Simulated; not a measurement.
# Where the states of GaNi lie

```
Ga Ni
1.0
     2.88600    0.00000    0.00000
     0.00000    2.88600    0.00000
     0.00000    0.00000    2.88600
Ga Ni
1 1
Direct
  0.00000 0.00000 0.00000
  0.50000 0.50000 0.50000
```

The cell comes from COD entry 1523760, which wasn't checked; take it as a given geometry.

Method: DFT, PBE, all-electron LAPW, scalar-relativistic.

Settings: a Γ-centred 11×11×11 k mesh, Fermi–Dirac smearing of 0.05 eV, basis error target 1 meV/atom, spin-polarised from start moments Ni2 1.5 μB (the moments died away, and the run ended non-magnetic).

States per eV and cell, averaged over 0.4 eV, from -9.8 to 4.4 eV, with energies (bin centres) from the Fermi level; empty bins are left out. The partial columns, the largest 4 alone, are projections on Löwdin-orthogonalised atomic shells (those that the program's projection atoms carry: the occupied ones and, for some elements, an empty d or f shell; other empty shells have no column), summed over atoms of an element. Weights on diffuse s and p shells depend on that basis and aren't pure angular character.

| E (eV) | total | Ni 3d | Ga 4p | Ga 4s | Ni 4s |
| --- | --- | --- | --- | --- | --- |
| -9.7 | 0.27 | 0.00 | 0.09 | 0.11 | 0.05 |
| -9.3 | 0.29 | 0.01 | 0.11 | 0.13 | 0.05 |
| -8.9 | 0.33 | 0.01 | 0.12 | 0.15 | 0.04 |
| -8.5 | 0.41 | 0.02 | 0.13 | 0.21 | 0.04 |
| -8.1 | 0.47 | 0.03 | 0.15 | 0.24 | 0.04 |
| -7.7 | 0.45 | 0.04 | 0.15 | 0.22 | 0.03 |
| -7.3 | 0.43 | 0.06 | 0.14 | 0.20 | 0.02 |
| -6.9 | 0.40 | 0.07 | 0.12 | 0.19 | 0.01 |
| -6.5 | 0.46 | 0.10 | 0.14 | 0.18 | 0.02 |
| -6.1 | 0.47 | 0.12 | 0.17 | 0.15 | 0.02 |
| -5.7 | 0.40 | 0.10 | 0.18 | 0.09 | 0.03 |
| -5.3 | 0.43 | 0.11 | 0.20 | 0.07 | 0.04 |
| -4.9 | 0.50 | 0.14 | 0.24 | 0.06 | 0.04 |
| -4.5 | 0.66 | 0.21 | 0.32 | 0.06 | 0.06 |
| -4.1 | 1.59 | 0.75 | 0.67 | 0.07 | 0.07 |
| -3.7 | 1.31 | 0.73 | 0.48 | 0.05 | 0.03 |
| -3.3 | 1.55 | 0.93 | 0.55 | 0.04 | 0.01 |
| -2.9 | 2.97 | 2.38 | 0.52 | 0.01 | 0.00 |
| -2.5 | 1.85 | 1.67 | 0.12 | 0.00 | 0.03 |
| -2.1 | 4.72 | 4.41 | 0.19 | 0.01 | 0.05 |
| -1.7 | 6.10 | 5.78 | 0.19 | 0.01 | 0.05 |
| -1.3 | 2.20 | 2.04 | 0.10 | 0.01 | 0.02 |
| -0.9 | 0.62 | 0.52 | 0.07 | 0.01 | 0.01 |
| -0.5 | 1.77 | 1.41 | 0.26 | 0.03 | 0.05 |
| -0.1 | 1.05 | 0.69 | 0.25 | 0.05 | 0.03 |
| 0.3 | 0.76 | 0.40 | 0.24 | 0.06 | 0.02 |
| 0.7 | 0.58 | 0.25 | 0.21 | 0.07 | 0.02 |
| 1.1 | 0.39 | 0.14 | 0.17 | 0.05 | 0.01 |
| 1.5 | 0.44 | 0.14 | 0.15 | 0.11 | 0.01 |
| 1.9 | 0.67 | 0.21 | 0.18 | 0.21 | 0.04 |
| 2.3 | 0.82 | 0.21 | 0.23 | 0.27 | 0.07 |
| 2.7 | 0.72 | 0.16 | 0.21 | 0.20 | 0.11 |
| 3.1 | 0.76 | 0.13 | 0.24 | 0.18 | 0.13 |
| 3.5 | 0.83 | 0.12 | 0.28 | 0.15 | 0.15 |
| 3.9 | 0.73 | 0.09 | 0.28 | 0.13 | 0.13 |
| 4.3 | 0.72 | 0.08 | 0.31 | 0.11 | 0.13 |

Task: Which of the resolved shells contributes most within 0.3 eV of the Fermi level?

Result: Ni 3d, with 63 % of all states there; Ga 4p follows with 26 %.

Task: Where is the centre of the filled Ni 3d states between -14 eV and the top of the filled states?

Result: -2.19 eV from the Fermi level.

The run behind this (2 atoms in its input) took 47 s of wall time on one thread (processor not recorded). The program was a development build.
